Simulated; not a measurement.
The system is SnSb (Stistaite).

```
CELL_PARAMETERS angstrom
2.15341 1.24327 3.57375
-2.15341 1.24327 3.57375
0.00000 -2.48655 3.57375
ATOMIC_POSITIONS crystal
Sb 0.50000 0.50000 0.50000
Sn 0.00000 0.00000 0.00000
```

| Item | Value |
| --- | --- |
| Program | unnamed code |
| Task | relaxation of cell and atoms |
| Functional | PBE |
| Potentials or basis | all-electron LAPW, scalar-relativistic |
| Basis error allowed | 0.001 eV/atom |
| k mesh | 8 × 8 × 8 |
| Occupations | fermi-dirac, width 0.05 eV |
| Spin | no spin polarisation |

At the start: volume 28.70 Å³/atom.

Q: How do energy, volume and symmetry change on relaxing?

A: Over 5 steps the energy falls by 5.9 meV/atom and the volume is 29.66 Å³/atom (+3.3 %); space group Fm-3m (No. 225, to 0.05 Å).

The path:
```csv
step,energy change (eV),largest force (eV/Å),volume (Å³)
1,0.0000,0.0000,57.41
2,-0.0090,0.0000,60.34
3,-0.0117,0.0000,59.38
4,-0.0117,0.0000,59.32
5,-0.0117,0.0000,59.32
```

Final structure:
```
Sb Sn
1.0
     2.18874    1.26367    3.57428
    -2.18874    1.26367    3.57428
     0.00000   -2.52734    3.57428
Sb Sn
1 1
Direct
  0.50000 0.50000 0.50000
  0.00000 0.00000 0.00000
```

Run time: the PBE cell relaxation behind this (2 atoms in its input) needed 55 s of wall time on one thread of Intel Xeon at 2.7 GHz, with a peak memory of 0.46 GiB. Command: `dft run input.yaml --threads 1 --pin off --max-ram 3072MiB --backend cpu --events-out ev --progress --plain --runs-dir out`. The host was shared, so the time is rough. The program was a development build.
